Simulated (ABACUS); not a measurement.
**TaCuN2 under changes of volume**

One of the cells (12.377 Å³/atom); the others are scaled copies at fixed shape and fractional positions:

```xyz
4
Lattice="1.5680 0.9053 5.8127 -1.5680 0.9053 5.8127 0.0000 -1.8106 5.8127" Properties=species:S:1:pos:R:3 pbc="T T T"
Ta    0.0000    0.0000    8.7190
Cu    0.0000    0.0000    0.0000
N     0.0000    0.0000   15.3629
N     0.0000    0.0000    2.0751
```

```yaml
Program: ABACUS 3.10.1
Functional: PBEsol
Potentials_or_basis: PseudoDojo NC SR 0.4.1 PBEsol standard
Cutoff: 1252 eV
Density_cutoff: 5007 eV
Basis: plane waves
k_mesh: 10 × 10 × 10
Occupations: fermi-dirac, width 0.05 eV
Spin: no spin polarisation
```

| volume (Å³/atom) | energy over the lowest point (meV/atom) | pressure (GPa) | largest force (eV/Å) |
| --- | --- | --- | --- |
| 11.634 | ? | ? | ? |
| 11.881 | 112.11 | 28.5 | 7.231 |
| 12.129 | 72.95 | 22.3 | 6.764 |
| 12.377 | 42.97 | 16.6 | 6.323 |
| 12.624 | 21.32 | 11.5 | 5.907 |
| 12.872 | 7.23 | 6.8 | 5.514 |
| 13.119 | 0.00 | 2.6 | 5.143 |

Task: What does the run at 11.634 Å³/atom give?

Result: Energy over the lowest point 161.41 meV/atom; pressure 35.4 GPa; largest force 7.726 eV/Å.

Worked out: A Birch-Murnaghan fit of order 3 (a polynomial in V^(-2/3)) to the other rows has its minimum at 13.28 Å³/atom, just outside them, with B0 = V·E''(V) = 205 GPa and B' = 3.9 at fixed shape and positions, which overstates the stiffness. It gives 161.11 meV/atom at 11.634 Å³/atom, against the run's 161.41, and -dE/dV = 35.2 GPa, against 35.4.

Energies are extrapolated to zero smearing.

Caveats: forces of over 1 eV/Å show positions far from the minimum, so gaps and moduli don't describe the material at rest.

Timing: 7 timed runs behind this (PBEsol equation of state; inputs of 4 atoms) needed 96 s to 1.9 min of wall time each (median 1.7 min), on 4 MPI ranks of AMD EPYC 9R45 (Zen 5). Launch command: `OMP_NUM_THREADS=1 mpirun -np 4 abacus > log`. The hosts were shared with other jobs.
